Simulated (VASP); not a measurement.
The system is CuO.

```
Cu O
1.0
     2.34185   -1.71130    0.00000
     2.34185    1.71130    0.00000
    -0.85003    0.00000    5.05787
Cu O
2 2
Direct
  0.00000 0.50000 0.00000
  0.50000 0.00000 0.50000
  0.58160 0.41840 0.25000
  0.41840 0.58160 0.75000
```

```yaml
Program: VASP 6.6.1
Task: relaxation of cell and atoms
Functional: PBEsol
Potentials_or_basis: VASP PAW PBE potentials, release 64 (Cu, O)
Cutoff: 600 eV
k_mesh: 14 × 14 × 8
Occupations: methfessel-paxton, width 0.1 eV
Spin: no spin polarisation
```

At the start: pressure -2.2 GPa; volume 10.13 Å³/atom.

**Question.** Where does the relaxation end?

**Answer.** Over 30 steps the energy falls by 31.3 meV/atom and the volume is 10.67 Å³/atom (+5.3 %); space group Cccm (No. 66, to 0.05 Å).

Step by step:
| step | energy change (eV) | largest force (eV/Å) | pressure (GPa) | volume (Å³) |
| --- | --- | --- | --- | --- |
| 1 | 0.0000 | 0.3259 | -2.21 | 40.54 |
| 2 | -0.0122 | 0.1616 | 2.48 | 39.72 |
| 3 | -0.0124 | 0.1838 | 1.79 | 39.83 |
| 4 | -0.0230 | 0.1106 | 1.30 | 40.11 |
| 5 | -0.0328 | 0.0821 | 0.36 | 40.77 |
| 6 | -0.0419 | 0.0588 | -0.24 | 41.06 |
| 7 | -0.0627 | 0.0015 | -1.78 | 41.93 |
| 8 | -0.0760 | 0.0555 | -4.59 | 43.55 |
| 9 | -0.0758 | 0.0385 | -3.62 | 43.01 |
| 10 | -0.0862 | 0.0338 | -2.72 | 42.89 |
| 11 | -0.1007 | 0.0322 | -0.56 | 42.60 |
| 12 | -0.0943 | 0.0638 | 4.05 | 41.94 |
| 13 | -0.1039 | 0.0343 | 1.30 | 42.36 |
| 14 | -0.1097 | 0.0520 | 0.75 | 42.50 |
| 15 | -0.1175 | 0.0905 | -0.79 | 42.89 |
| 16 | -0.1194 | 0.0611 | -0.13 | 42.69 |
| 17 | -0.1199 | 0.0452 | 0.24 | 42.59 |
| 18 | -0.1199 | 0.0374 | 0.45 | 42.53 |
| 19 | -0.1205 | 0.0236 | -0.08 | 42.62 |
| 20 | -0.1205 | 0.0162 | -0.22 | 42.67 |
| 21 | -0.1211 | 0.0123 | -0.24 | 42.64 |
| 22 | -0.1224 | 0.0015 | 0.22 | 42.57 |
| 23 | -0.1230 | 0.0230 | 0.73 | 42.41 |
| 24 | -0.1234 | 0.0207 | 0.43 | 42.46 |
| 25 | -0.1241 | 0.0123 | 0.08 | 42.59 |
| 26 | -0.1233 | 0.0001 | -1.05 | 42.86 |
| 27 | -0.1241 | 0.0081 | -0.21 | 42.66 |
| 28 | -0.1245 | 0.0039 | -0.14 | 42.65 |
| 29 | -0.1250 | 0.0083 | 0.29 | 42.62 |
| 30 | -0.1251 | 0.0052 | -0.03 | 42.69 |

Final structure:
```
CELL_PARAMETERS angstrom
2.09184 -1.99115 0.16250
2.09184 1.99115 0.16250
-0.39046 0.00000 5.09405
ATOMIC_POSITIONS crystal
Cu 0.00000 0.50000 0.00000
Cu 0.50000 0.00000 0.50000
O 0.49990 0.50010 0.25000
O 0.50010 0.49990 0.75000
```

Caveat: the PAW data sets were made with another functional, which shifts forces and pressure a little; the run has no spin polarisation.

Time and hardware: the PBEsol cell relaxation behind this (4 atoms in its input) needed 25 min (wall time) on 2 MPI ranks of Intel Xeon Platinum 8559C (Emerald Rapids). Command: `mpirun -np 2 vasp_std > vasp.out`. The host was shared with other jobs, which can slow a run.
